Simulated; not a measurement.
# Yb (P6_3/mmc): notebook, part 2 of 2

Earlier steps stand in the parts before.

### Step 4. Relaxation of cell and atoms, PBE, collinear spin, ferromagnetic start

The input, input.yaml:

```yaml
crystal:
  lattice:
    - [3.8799, 0.0, 0.0]
    - [-1.93995, 3.3600919641, 0.0]
    - [0.0, 0.0, 6.3859]
  atoms:
    - { symbol: Yb, position: [0.6666666667, 0.3333333333, 0.75], spin: 1.0 }
    - { symbol: Yb, position: [0.3333333333, 0.6666666667, 0.25], spin: 1.0 }
kpoints:
  mp_grid: { grid: [6, 6, 3] }
scf:
  occupations: { method: fermi_dirac, width: 0.05 }
hamiltonian:
  xc: pbe
  pseudopotentials: { kind: all_electron, lapw: { basis_error: 0.001 } }
magnetization:
  spin_polarized: true
output:
  forces: true
  stress: true
relax:
  f_tol: 0.01
  max_steps: 60
  cell: {}
```

Potentials or basis: all-electron LAPW, scalar-relativistic.

Run with:

```bash
$ dft run input.yaml --threads 2 --pin off --max-ram 6144MiB --backend cpu --events-out ev --progress --plain --runs-dir out
```

The program printed:

```text
Warning: RAYON_NUM_THREADS=2 ignored (pool sized by the plan → 2); use --threads N
The last accepted step is kept in <dir> (removed where the run ends without a failure and the disk answers)
LAPW: plane waves up to 6.880 Å⁻¹, error target 1.0e-3 eV per atom; small_component_spin mean_spin; Yb in spheres of 1.882 Å, 34 of its electrons in bands, Dirac shells [] (how accurate: hamiltonian.pseudopotentials.lapw.basis_error, Limitations)
Engine: dft, aarch64-unknown-linux-gnu
Pseudopotentials: kind: all_electron
Pseudopotential: Yb, LAPW, valence charge 34, lapw/all_electron/scalar/gaussian/Yb, Koelling and Harmon's equation, gaussian nucleus
Functional definition: PBE
  parameter kappa = 0.804
  parameter beta = 0.06672455060314922
  exchange = pbe_x(kappa = kappa, mu = beta*pi^2/3)
  correlation = pbe_c(beta = beta)
Crystal: 2 atoms, lattice volume = 83.252 Å³
Basis set: ecut = 180.3424324833892 eV, 463 PW (Γ), exchange–correlation at level 2
Bands: 42, of which v1, the nominal top of the filled ones, is band 34 counted from 1 (33 counted from 0)
Symmetry: 24 space group operations
Space group: P63/mmc (ITA 194), of the structure as read, at distance tolerance 4.4e-5 Å
Magnetic group: BNS 194.263 (UNI 1493), of the structure as read, at distance tolerance 4.4e-5 Å
k-points: 14 of 108
Non-local potential: Yb, projectors of the file, none
Initial density: superposition of atomic densities (chi_scale 0.1, normalization cell)
Starting moments: Σ|m| = 2 μB on 2 of 2 sites
Initial wavefunctions: plane waves of lowest kinetic energy (no species holds an atomic orbital)
Functional: x = pbe(κ = 0.804, μ = 0.2195149727645171), c = pbe(β = 0.06672455060314922)
iter 1 solved again at ethr=2.38e-3 eV; its pass at ethr=1.00e-1 eV (dr2=1.62e0 eV) is discarded
SCF iter   1: F=—  HF=-765090.401517 eV  |F-HF|=—  |Δ(HF+E_count)|=         —  Δρ=3.36e-2 (↑1.75e-2 ↓3.36e-2)  dr2=1.62e0  dr2_m=2.30e-1  M=4.332 μB ∫|m|=4.343 μB  β_m=1.00  ethr=2.38e-3  ⟨swp⟩=2.0  Hψ=7250  notcnv=0
preconditioner: auto → Kerker (q_TF=auto, 2.638 Å⁻¹)  [metal: Δε(μ)=0.001 eV  Ē_g=8.830 eV  σ=0.050 eV  W_gap=0.00  n_scr=22 (ndim 8)  ℏωp=27.0 eV  f_vac=0.026  D(μ)=44.46/eV (n_scr^D=1314)]
spin=Collinear: Kerker preconditioning applied to the charge; magnetization (m = ρ↑ − ρ↓) channel mixes plain (no charge-response kernel on spin).
iter 2 solved again at ethr=1.39e-4 eV; its pass at ethr=2.38e-3 eV (dr2=9.45e-2 eV) is discarded
[... 143 lines left out ...]
SCF iter   2: F=-765086.286703 eV  HF=-765086.286703 eV  |F-HF|=7.50e-8  |Δ(HF+E_count)|=   1.16e-8  Δρ=1.49e-6 (↑1.49e-6 ↓1.49e-6)  dr2=5.80e-9  dr2_m=5.75e-13  M=0.000 μB ∫|m|=0.000 μB  ethr=1.12e-11  ⟨swp⟩=2.0  Hψ=3630  notcnv=0
the starting moments were not kept: the SCF closed with an absolute magnetisation of 6.4e-5 μB, where they sum to 2 μB in size (2 sites). That is at most 0.1 of that sum. Measured as dr2_m measures the in/out step, that magnetisation stands 1.3e-10 eV from none, at or under the dr2_threshold of 1.0e-7 eV: it is no larger than a step whose dr2_m would equal this threshold.
SCF 6 converged in 2 iterations: F = -765086.286703 eV  dr2 = 5.80e-9
relax step   6: F+E_penalty+E_count = -765086.28670271 eV  Δ(F+E_penalty+E_count) = +3.743e-7 eV  max|allowed force component| = 1.388e-17 eV/Å  Δτ_max = 0.0000 Å  P = -0.005 GPa  Ω = 70.254 Å³  stress off target by 2.14e-2 GPa  SCF on the basis re-selected at this cell (its energy is not comparable with the rows above)  (2 SCF iters)
basis re-selected at this cell: Δ(F+E_penalty+E_count) = +3.743e-7 eV, ΔP = +0.001 GPa vs the last step (what re-selecting the basis moved, after the strain that the cell walked since its last selection, with what the two solves' SCF thresholds leave and, on support functions, any second-order correction that the steps lacked; it is no measure of the basis error at this ecutwfc). This SCF's stress stands 2.14e-2 GPa from its target on what of the cell is left free (relax.cell.stress_tol is 5.00e-2 GPa) and its largest allowed force component is 1.39e-17 eV/Å (relax.f_tol is 1.00e-2 eV/Å): within both
SCF converged after 2 iterations
Magnetization: 0.0001 μB (34.0000 up, 34.0000 down)
Absolute magnetization: 0.0001 μB (∫|ρ↑−ρ↓|)
Spin contamination: 0.0000 ħ² per cell (⟨S²⟩ above its minimum at these occupations)
Per-site moments (μB) at R_I (Å): [(1.694048664546699e-5, 1.778226625819829), (1.694048664546699e-5, 1.778226625819829)]
Free energy (F): -765086.286703 eV
Harris-Foulkes:  -765086.286703 eV  (|F-HF|=7.50e-8)
Internal energy: -765086.246509 eV  (E = F + TS)
E sigma→0 (E₀):  -765086.266606 eV
Entropy (-TS):   -0.040193 eV (-20.097 meV/atom)
Fermi energy:    12.140522 eV
--- Per-component energies (eV) ---
  E_band       = -3191.650797
  E_kinetic    = 846017.230960
  E_xc         = -16005.433480
  E_electrostatic = -1595098.043989  (all electrons and nuclei)
  E_smearing   = -0.040193  (= −TS)
  E_closure    = 0.000000  (closes the sum)
  E_atoms      = -765082.888419  (free atoms, spherical and without spin; not in F)
  Σ components = -765086.286703   (vs F -765086.286703, Δ=0.00e0)
  Basis errors (estimates in eV, not in F): energy 2.6e-5 per atom: plane waves 2.3e-5 (1.6e-5 summed), levels above the bands 1.2e-36, relativity 7.8e-8, radial functions 2.6e-6, core shells 1.3e-8; eigenvalues (radial functions only) 2.8e-7; not estimated: angular momenta, meshes, grids; target (lapw.basis_error) 1.0e-3; muffin-tin radii Yb 1.778 Å
--- Forces (eV/Å), atoms counted from 1 ---
  atom   1  Yb     0.00000000    -0.00000000     0.00000000
  atom   2  Yb    -0.00000000     0.00000000     0.00000000
  max |Σ_I F_I| component: 5.78e-19 eV/Å
--- Stress (GPa, compression-positive) ---
        0.003924      -0.000000       0.000000
       -0.000000       0.003924       0.000000
        0.000000       0.000000      -0.021403
  P = ⅓ Tr σ = -0.0045 GPa (-0.045 kbar)
--- Relaxed structure (5 steps of the walk, 5 accepted, 1 SCFs on fresh bases) ---
  F+E_penalty+E_count = -765086.28670271 eV   max|allowed force component| = 1.388e-17 eV/Å   (the final SCF, on the basis selected at the relaxed cell)
  cell:  # Å, volume = 70.2536 Å³
    - [3.680346249689935, 0.0, 0.0]
    - [-1.8401731248449675, 3.1872733469542704, 0.0]
    - [0.0, 0.0, 5.989083282785532]
  atoms:
    - { symbol: Yb, position: [0.6666666666666665, 0.3333333333333333, 0.7499999999999999] }
    - { symbol: Yb, position: [0.3333333333333333, 0.6666666666666666, 0.24999999999999997] }
```

Wall time 64 s (2 threads of Arm Neoverse V2, shared host); peak memory 0.42 GiB.

What came out:

```yaml
Free_energy: -765086.2867 eV
Relaxed_volume: 35.13 Å³/atom
Relaxed_cell: a = 3.680 Å, b = 3.680 Å, c = 5.989 Å, α = 90.00°, β = 90.00°, γ = 120.00°
Space_group_after_relaxing_to_0.05_Å: P6_3/mmc (No. 194)
Energy_gained_by_relaxing: 49.6 meV/atom
Ionic_steps: 6
Pressure_after_relaxing: 0.0 GPa
Net_moment: 0.00 μB per cell
Absolute_moment: 0.00 μB per cell
```

Step by step:
```
step  energy change (eV)  largest force (eV/Å)  volume (Å³)
   1              0.0000                0.0000        83.25
   2             -0.0555                0.0000        78.45
   3             -0.0973                0.0000        68.67
   4             -0.0992                0.0000        70.48
   5             -0.0992                0.0000        70.25
   6             -0.0992                0.0000        70.25
```

Final structure:
```xyz
2
Lattice="3.6803 0.0000 0.0000 -1.8402 3.1873 0.0000 0.0000 0.0000 5.9891" Properties=species:S:1:pos:R:3 pbc="T T T"
Yb    1.8402    1.0624    4.4918
Yb    0.0000    2.1248    1.4973
```

Caveat: the k mesh is thin for a metal, which can move the energy by tens of meV per atom; an open f shell can end in a state above the lowest; the volume moved by over 15 %; spin-orbit coupling is left out, which moves the levels of the heavy elements; the starting moments weren't kept. The state reached can hang on the start; a lower one may exist.

### Step 5. Relaxation of cell and atoms, PBE, non-collinear spin, ferromagnetic start, spin-orbit coupling

input.yaml: that of step 4 with these lines changed.

```diff
@@ -6,4 +6,4 @@
   atoms:
-    - { symbol: Yb, position: [0.6666666667, 0.3333333333, 0.75], spin: 1.0 }
-    - { symbol: Yb, position: [0.3333333333, 0.6666666667, 0.25], spin: 1.0 }
+    - { symbol: Yb, position: [0.6666666667, 0.3333333333, 0.75], spin: 1.0, spin_axis: [0.707107, 0.707107, 0.0] }
+    - { symbol: Yb, position: [0.3333333333, 0.6666666667, 0.25], spin: 1.0, spin_axis: [0.707107, 0.707107, 0.0] }
 kpoints:
@@ -16,3 +16,4 @@
 magnetization:
-  spin_polarized: true
+  noncollinear: true
+  spin_orbit: true
 output:
```

Potentials or basis: all-electron LAPW, relativistic spinors.

Run with:

```bash
$ dft run input.yaml --threads 2 --pin off --max-ram 6144MiB --backend cpu --events-out ev --progress --plain --runs-dir out
```

It took 12 min on 2 threads of Arm Neoverse V2, shared host; peak memory 0.94 GiB.

Results (log left out):

* Free energy: -765968.0033 eV
* Relaxed volume: 33.72 Å³/atom
* Relaxed cell: a = 3.630 Å, b = 3.630 Å, c = 5.910 Å, α = 90.00°, β = 90.00°, γ = 120.00°
* Space group after relaxing (to 0.05 Å): P6_3/mmc (No. 194)
* Energy gained by relaxing: 82.3 meV/atom
* Ionic steps: 4
* Pressure after relaxing: 0.0 GPa
* Net moment: 0.00 μB per cell
* Absolute moment: 0.00 μB per cell

Step by step:
```csv
step,energy change (eV),largest force (eV/Å),volume (Å³)
1,0.0000,0.0000,83.25
2,-0.0947,0.0000,77.04
3,-0.1647,0.0000,67.44
4,-0.1647,0.0000,67.44
```

Final structure:
```cif
data_structure
_symmetry_space_group_name_H-M 'P 1'
_symmetry_Int_Tables_number 1
_cell_length_a 3.6299
_cell_length_b 3.6299
_cell_length_c 5.9105
_cell_angle_alpha 90.000
_cell_angle_beta 90.000
_cell_angle_gamma 120.000
_cell_volume 67.44
loop_
_atom_site_label
_atom_site_type_symbol
_atom_site_fract_x
_atom_site_fract_y
_atom_site_fract_z
_atom_site_occupancy
Yb1 Yb 0.66667 0.33333 0.75000 1
Yb2 Yb 0.33333 0.66667 0.25000 1
```

Moments on the atoms (μB; x, y, z):
```
Yb  0.00 0.00 0.00
Yb  0.00 0.00 0.00
```

Caveat: the k mesh is thin for a metal, which can move the energy by tens of meV per atom; the magnetic state may not be the lowest; an open f shell can end in a state above the lowest; the volume moved by over 15 %; the starting moments weren't kept.

### Step 6. Summary

| task | potentials or basis | spin | cell | k mesh | cutoff (eV) | smearing | gap on the mesh (eV) | pressure (GPa) | moment (μB) | relaxed volume (Å³/atom) |
| --- | --- | --- | --- | --- | --- | --- | --- | --- | --- | --- |
| single point | all-electron LAPW, scalar-relativistic | collinear, ferromagnetic start | as given | 8 × 8 × 4 | 171 | gaussian 0.05 eV | none | -2.1 | 0.11 | - |
| single point | all-electron LAPW, scalar-relativistic | collinear, ferromagnetic start | as given | 8 × 8 × 4 | 171 | gaussian 0.1 eV | none | -2.2 | 0.00 | - |
| relaxation of cell and atoms | all-electron LAPW, scalar-relativistic | collinear, ferromagnetic start | relaxed | 6 × 6 × 3 | - | fermi-dirac 0.05 eV | - | 0.0 | 0.00 | 35.13 |
| relaxation of cell and atoms | all-electron LAPW, relativistic spinors | non-collinear, ferromagnetic start, SOC | relaxed | 6 × 6 × 3 | - | fermi-dirac 0.05 eV | - | 0.0 | 0.00 | 33.72 |

Alike in all rows: level PBE; basis error allowed 0.001 eV/atom.

Caveats: an open f shell can end in a state above the lowest; the starting moments weren't kept; spin-orbit coupling is left out, which moves the levels of the heavy elements (some runs); the k mesh is thin for a metal, which can move the energy by tens of meV per atom (some runs); the volume moved by over 15 % (some runs); the magnetic state may not be the lowest (some runs).

Compare energies only between runs with the same functional and basis.
